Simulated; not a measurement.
A sound run on TbZn (Pm-3m), no spin polarisation (DFT, PBEsol, PAW with the program's default frozen-core files, scalar-relativistic):

```yaml
crystal:
  lattice:
    - [3.566, 0.0, 0.0]
    - [0.0, 3.566, 0.0]
    - [0.0, 0.0, 7.132]
  atoms:
    - { symbol: Tb, position: [0.0, 0.0, 0.0] }
    - { symbol: Tb, position: [0.0, 0.0, 0.5] }
    - { symbol: Zn, position: [0.5, 0.5, 0.25] }
    - { symbol: Zn, position: [0.5, 0.5, 0.75] }
kpoints:
  mp_grid: { grid: [9, 9, 5] }
scf:
  occupations: { method: fermi_dirac, width: 0.1 }
hamiltonian:
  xc: pbesol
  pseudopotentials: { kind: paw }
output:
  forces: true
  stress: true
  eigenvalues: true
  write_density: true
  write_potential: true
  elf: true
  volumetric_format: npy
```

It converged in 11 iterations. The run has no spin polarisation. Pressure -1.74 GPa.

The input is then changed, output keys apart:

```diff
+  max_iter: 50
-  pseudopotentials: { kind: paw }
+  pseudopotentials: { kind: nc }
+magnetization:
+  spin_polarized: true
+  spin_orbit: true
```

**Question.** What does the program do with it?

**Answer.** The program refused the input. The fault put in on purpose is spin-orbit coupling on scalar files; the log may name another complaint first.
```
Error: 2 input errors — fix all and re-run
  1. inconsistent input (magnetization.spin_orbit, magnetization.noncollinear): true requires noncollinear: true — spin–orbit coupling acts on 2-spinor wavefunctions; set both flags
  2. inconsistent input (magnetization.spin_orbit, hamiltonian.pseudopotentials.kind): true requires a fully-relativistic hamiltonian.pseudopotentials.kind (nc_fr or paw_fr), or kind: all_electron without datasets and paw, which then solves Dirac's equation on LAPW. paw_fr resolves this project's PAW files (source: dft) by j as it reads them
```
